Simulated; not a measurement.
Generalised stacking fault in Zr2O

Level of theory: DFT PBEsol, scalar-relativistic, plane waves, PAW. Cutoff 420 eV, Γ-centred 10×10×5 k-points, Gaussian smearing of 0.15 eV. No spin polarisation. Energies are free energies at this smearing, counted from the undisturbed cell; pressure is positive in compression.

The undisturbed cell (relaxed at this level; it needn't be the usual structure):

```xyz
12
Lattice="0.0000 -4.8003 0.0000 0.0000 0.0000 -4.8003 9.6006 0.0000 0.0000" Properties=species:S:1:pos:R:3 pbc="T T T"
Zr    0.6000   -3.6002   -1.2001
Zr    5.4003   -3.6002   -1.2001
Zr    3.0002   -3.6002   -3.6002
Zr    7.8005   -3.6002   -3.6002
Zr    0.6000   -1.2001   -3.6002
Zr    5.4003   -1.2001   -3.6002
Zr    3.0002   -1.2001   -1.2001
Zr    7.8005   -1.2001   -1.2001
O     9.0005    0.0000    0.0000
O     4.2003    0.0000    0.0000
O     1.8001   -2.4001   -2.4001
O     6.6004   -2.4001   -2.4001
```

The cut lies on the cell's a–b face, a (1 0 0) plane (indices in the standard cell, whose axes needn't be the Cartesian ones shown) of area 23.04 Å², between layers 1.20 Å apart. Vector c is tilted by f times 1·a + 1·b (length 6.789 Å) with the atoms' Cartesian places fixed: one unrelaxed fault a cell. The cell is metallic on the mesh throughout.

Question: Over the sampled range (0.0000 to 0.5000), is the undisturbed cell the lowest point?

Answer: Yes, every other sampled point lies higher.

The scan:

| f | γ (mJ/m²) |
| --- | --- |
| 0.0000 | 0 |
| 0.0833 | 270 |
| 0.1667 | 877 |
| 0.3333 | 1289 |
| 0.5000 | 46 |

Cost: 5 runs of about 18 core-minutes in all, on Arm Neoverse V1 (shared hosts).